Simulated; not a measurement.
MgSe across functionals

```
Mg Se
1.0
     0.00000    2.72550    2.72550
     2.72550    0.00000    2.72550
     2.72550    2.72550    0.00000
Mg Se
1 1
Direct
  0.00000 0.00000 0.00000
  0.50000 0.50000 0.50000
```

Atom numbers follow the list: Mg1, Se2.

The cell is COD entry 9008673, as deposited and not checked against the literature; nothing was relaxed. It is an old determination, and later ones may differ.

One fixed cell is solved with several functionals by all-electron LAPW, scalar-relativistically. A positive pressure means that the functional wants a larger cell.

Settings: a Γ-centred 8×8×8 k mesh, Fermi–Dirac smearing of 0.02 eV, basis error target 1 meV/atom, no spin polarisation.

```csv
setting,P (GPa),gap over the k mesh and a high-symmetry path (eV),"lowest level at Γ above −25 eV, from the valence-band top or, without a gap, the Fermi level (eV)"
PBE,2.03,1.82,-12.95
LDA,-2.10,1.66,-13.00
PBEsol,-0.05,1.77,-12.97
r²SCAN,0.77,2.50,-13.39
```

Timing: 4 timed runs behind this (inputs of 2 atoms) took 7 to 12 s of wall time each, on one thread of Arm Neoverse V1. Launch command: `dft run input.yaml --threads 1 --pin off --max-ram 2048MiB --backend cpu --events-out ev --progress --plain --runs-dir out`. The hosts were shared, and the program was a development build.
